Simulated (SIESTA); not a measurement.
# BePd under changes of volume

One of the cells (11.352 Å³/atom); the others are scaled copies at fixed shape and fractional positions:

```
Pd Be
1.0
     2.83163    0.00000    0.00000
     0.00000    2.83163    0.00000
     0.00000    0.00000    2.83163
Pd Be
1 1
Direct
  0.50000 0.50000 0.50000
  0.00000 0.00000 0.00000
```

* Program: SIESTA 5.4.2
* Functional: PBE
* Potentials or basis: PseudoDojo 0.4 standard (PBE files)
* Basis: DZP (energy shift 0.003 Ry; two zetas on semicore shells)
* Grid cutoff: 800 Ry
* Energy shift: 0.003 Ry
* k mesh: 9 × 9 × 9
* Occupations: fermi-dirac, width 0.05 eV
* Spin: no spin polarisation

```csv
volume (Å³/atom),energy over the lowest point (meV/atom),pressure (GPa)
10.462,36.87,11.3
10.684,?,?
10.907,13.23,10.5
11.352,0.00,-4.7
11.575,10.14,-7.9
11.797,18.67,-4.1
```

Problem. What does the run at 10.684 Å³/atom give?

Solution. Energy over the lowest point 25.66 meV/atom; pressure 7.2 GPa.

The energies don't lie on one smooth curve, so no fit is given. The run at 11.352 Å³/atom lies farthest off, from a change of basis, grid or state.

Energies are extrapolated to zero smearing.

Caveats: short orbitals over semicore shells can move pressures by several GPa; the basis of atomic orbitals isn't converged, which shifts pressures, moduli and gaps.

Cost: 6 timed runs behind this (PBE single point; inputs of 2 atoms) took 50 to 60 s of wall time each (median 52 s), on one thread of Intel Xeon 6975P-C (Granite Rapids). Launch command of the longest: `siesta BePd.fdf > BePd.out 2>&1`. The hosts were shared with other jobs.
